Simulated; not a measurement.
Clean, relaxed (001) surface of TiSi$_{2}$, space group Fddd (No. 70) (top face towards +c; atoms held fixed, by place in the list: 1, 2, 3, 4, 5, 6):

```yaml
crystal:
  lattice:
    - [4.70358, 0.00000, 0.00000]
    - [-2.32068, 4.09123, 0.00000]
    - [0.00000, 0.00000, 23.34610]
  atoms:
    - { symbol: Ti, position: [0.50000, 0.00000, 0.36409] }
    - { symbol: Si, position: [0.16345, 0.33655, 0.36409] }
    - { symbol: Si, position: [0.83655, 0.66345, 0.36409] }
    - { symbol: Ti, position: [0.00000, 0.00000, 0.45470] }
    - { symbol: Si, position: [0.33655, 0.66345, 0.45470] }
    - { symbol: Si, position: [0.66345, 0.33655, 0.45470] }
    - { symbol: Ti, position: [0.00000, 0.50000, 0.54669] }
    - { symbol: Si, position: [0.66271, 0.83826, 0.54686] }
    - { symbol: Si, position: [0.33729, 0.16174, 0.54686] }
    - { symbol: Ti, position: [0.50000, 0.50000, 0.63933] }
    - { symbol: Si, position: [0.83483, 0.15936, 0.63836] }
    - { symbol: Si, position: [0.16517, 0.84064, 0.63836] }
```

The calculation used DFT PBE+D3(BJ), scalar-relativistic, plane waves, PAW. Settings: cutoff 420 eV, Γ-centred mesh 7×7×1 on the computed 12-atom cell, Gaussian smearing of 0.10 eV; no spin polarisation. A dipole correction removes the field between periodic images along c.

SiF$_{4}$ is adsorbed on the top face, one adsorbate per 19.2 Å², and relaxed from 3 starting sites (fractions of a and b). The adsorption energy is E(slab + adsorbate) − E(slab) − E(free adsorbate, spin-polarised where open-shell). Heights count from the highest slab atom after relaxation. Δφ is the top face's. Δp counts per cell along +c. Bonded neighbours lie within 1.25 times the sum of covalent radii (1.35 for H) and, on that scale, within 12 % of the closest. With the adsorbate the cell is lengthened along c to keep the vacuum.

```csv
start,ends at,E_ads (eV),height (Å),shortest contact,Δφ (eV),Δp (e·Å),whole?
"top (Ti) at (0.50, 0.50)","(0.49, 0.50), 1 bonded neighbour (Ti)",-0.54,2.39,F–Ti 2.39 Å,-0.44,+0.046,yes
"hollow (Si-Ti-Si) at (0.50, 0.17)","(0.51, 0.50), 1 bonded neighbour (Ti)",-0.54,2.40,F–Ti 2.40 Å,-0.45,+0.047,yes
"bridge (Si-Ti) at (0.67, 0.33)","(0.51, 0.50), 1 bonded neighbour (Ti)",-0.54,2.39,F–Ti 2.40 Å,-0.44,+0.046,yes
```

Among the sites tried, the lowest end comes from the top (Ti) at (0.50, 0.50) start; the hollow (Si-Ti-Si) at (0.50, 0.17) and the bridge (Si-Ti) at (0.67, 0.33) starts ended within 0.02 eV of it, though not always at the same place; other sites may lie lower.

Each end is the local minimum or symmetric point that its start leads to. The slab is only 6.3 Å thick, so the energies aren't converged with thickness.

Spin polarisation was left out, and a magnetic state may lie lower.

Wall-clock times, where recorded: PBE+D3(BJ) cell relaxation (6 atoms), 6.2 min on one thread; PBE+D3(BJ) relaxation (5 runs, 5 to 17 atoms), 36 s to 14 min each on 1 to 4 threads. They ran on various Intel Xeon processors (where recorded). Launch command of the longest: `dft run input.yaml --threads 4 --pin off --max-ram 10240MiB --backend cpu --events-out ev --progress --plain --runs-dir out`. Each time covers all that its run computed. Some hosts were shared with other jobs. The program was a development build.
